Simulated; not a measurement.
Input for the program (plane-wave DFT), YAs:

```yaml
crystal:
  lattice:
    - [0.0, 2.893, 2.893]
    - [2.893, 0.0, 2.893]
    - [2.893, 2.893, 0.0]
  atoms:
    - { symbol: "Y", position: [0.0, 0.0, 0.0] }
    - { symbol: As, position: [0.5, 0.5, 0.5] }
basis: {}
kpoints:
  mp_grid: { grid: [4, 4, 4] }
hamiltonian:
  xc: pbe
scf:
  occupations: { method: gaussian, width: 0.1 }
  n_extra_bands: 12
output:
  forces: true
  stress: true
  eigenvalues: true
```

Command:

```bash
dft run input.yaml --threads 1 --pin off --max-ram 1331MiB --backend cpu --events-out ev --progress --plain --runs-dir out
```

Output, shortened (HF is the Harris–Foulkes energy, dr2 the density residual in eV):

```text
scf.n_extra_bands = 12 over 13 filled bands (N_el = 26.0): the run solves 25 bands
Pseudopotential: Y, paw, valence charge 11, recommended cutoff 420 eV (normal)
Pseudopotential: As, paw, valence charge 15, recommended cutoff 420 eV (normal)
Crystal: 2 atoms, lattice volume = 48.426 Å³
Basis set: ecut = 420 eV, 941 PW (Γ), exchange–correlation on 60×60×60 points (8 copies of the dense FFT grid, shifted against one another)
Bands: 25, of which v1, the nominal top of the filled ones, is band 13 counted from 1 (12 counted from 0)
Symmetry: 48 space group operations
Space group: Fm-3m (ITA 225), of the structure as read, at distance tolerance 3.6e-5 Å
k-points: 8 of 64
Initial density: superposition of atomic densities, corrected by the library's trained network
SCF iter   1: HF=-8707.902561 eV  Δρ=6.26e-4  dr2=3.20e-4
SCF iter   2: HF=-8707.902134 eV  Δρ=2.87e-4  dr2=4.18e-5
SCF iter   3: HF=-8707.902144 eV  Δρ=1.16e-4  dr2=7.04e-6
SCF iter   4: HF=-8707.902146 eV  Δρ=3.61e-5  dr2=4.92e-7
SCF iter   5: F=-8707.902146 eV  HF=-8707.902146 eV  Δρ=3.52e-6  dr2=4.02e-9
SCF iter   6: F=-8707.902146 eV  HF=-8707.902146 eV  Δρ=1.22e-6  dr2=6.45e-10
SCF 1 converged in 6 iterations: F = -8707.902146 eV  dr2 = 6.45e-10
SCF converged after 6 iterations
Free energy (F): -8707.902146 eV
E sigma→0 (E₀):  -8707.902146 eV
Fermi energy:    10.649339 eV
--- Forces (eV/Å), atoms counted from 1 ---
  atom   1  Y     -0.00000000     0.00000000    -0.00000000
  atom   2  As     0.00000000    -0.00000000     0.00000000
--- Stress (GPa, compression-positive) ---
        1.737645      -0.000000      -0.000000
        0.000000       1.737645       0.000000
        0.000000      -0.000000       1.737645
  P = ⅓ Tr σ = 1.7376 GPa (17.376 kbar)
```

These settings were drawn at random to show what each does; none of the numbers is a converged property of the crystal.

Of two timed runs behind this (PBE single point; inputs of 2 atoms), the shorter took 1.8 s of wall time and the longer 2 s, on one thread (processor not recorded). The program was a development build.
